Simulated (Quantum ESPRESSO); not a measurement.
SnAs:

```xyz
2
Lattice="0.0000 2.8405 2.8405 2.8405 0.0000 2.8405 2.8405 2.8405 0.0000" Properties=species:S:1:pos:R:3 pbc="T T T"
Sn    0.0000    0.0000    0.0000
As    2.8405    2.8405    2.8405
```

| Property | Result |
| --- | --- |
| Program | Quantum ESPRESSO 7.5 |
| Task | phonons and electron-phonon coupling |
| Functional | PBEsol |
| Potentials or basis | GBRV 1.5 PBEsol |
| Cutoff | 925 eV |
| Density cutoff | 7401 eV |
| k mesh | 6 × 6 × 6 |
| Occupations | methfessel-paxton, width 0.272 eV |
| Spin | no spin polarisation |
| Mixing beta | 0.5 |
| Most SCF iterations | 120 |
| SCF threshold | 4e-10 Ry |
| q mesh | 3 × 3 × 3 |

The cell and the atoms were relaxed first, to 23.25 Å³/atom (a = 4.037 Å, b = 4.037 Å, c = 4.037 Å, α = 60.00°, β = 60.00°, γ = 60.00°), and the response was taken there.

Q: Is this structure dynamically stable at this level, and how far does the spectrum reach?

A: No: the interpolated spectrum has imaginary modes, down to 27i cm⁻¹ near q = (0.14, 0.14, 0.29). The highest frequency is 149 cm⁻¹.

Phonon frequencies at the corners of the path (cm⁻¹, interpolated; i marks imaginary ones):
| point | frequencies |
| --- | --- |
| Γ | 0 0 0 104 104 104 |
| X | 29 29 53 88 88 139 |
| W | 45 45 109 129 129 132 |
| K | 59 67 85 124 127 133 |
| L | 108 108 127 127 140 148 |
| U | 59 67 85 124 127 133 |

Phonon states per cell in windows of 10 cm⁻¹ (negative: imaginary):
| from (cm⁻¹) | total | Sn | As |
| --- | --- | --- | --- |
| -30 | 0.00 | 0.00 | 0.00 |
| -20 | 0.01 | 0.00 | 0.00 |
| -10 | 0.02 | 0.01 | 0.01 |
| 0 | 0.04 | 0.02 | 0.02 |
| 10 | 0.05 | 0.02 | 0.03 |
| 20 | 0.06 | 0.03 | 0.03 |
| 30 | 0.14 | 0.08 | 0.06 |
| 40 | 0.27 | 0.16 | 0.11 |
| 50 | 0.32 | 0.21 | 0.11 |
| 60 | 0.33 | 0.23 | 0.10 |
| 70 | 0.32 | 0.24 | 0.09 |
| 80 | 0.36 | 0.27 | 0.09 |
| 90 | 0.54 | 0.37 | 0.17 |
| 100 | 0.69 | 0.38 | 0.30 |
| 110 | 0.76 | 0.35 | 0.41 |
| 120 | 0.86 | 0.28 | 0.58 |
| 130 | 0.90 | 0.22 | 0.68 |
| 140 | 0.34 | 0.12 | 0.21 |

Caveat: the k mesh is coarse; the mesh is thin for the phonons of a metal; some modes are imaginary; the interpolated spectrum has imaginary branches, which spoil the λ, ω_log and α²F that the log prints; λ from interpolated matrix elements is rough: modes that symmetry makes equal can differ by tens of percent.

The Quantum ESPRESSO run behind this (2 atoms in its input) took 27 min of wall time on 4 MPI ranks of Arm Neoverse V1. The host was shared with other jobs, which can slow a run.
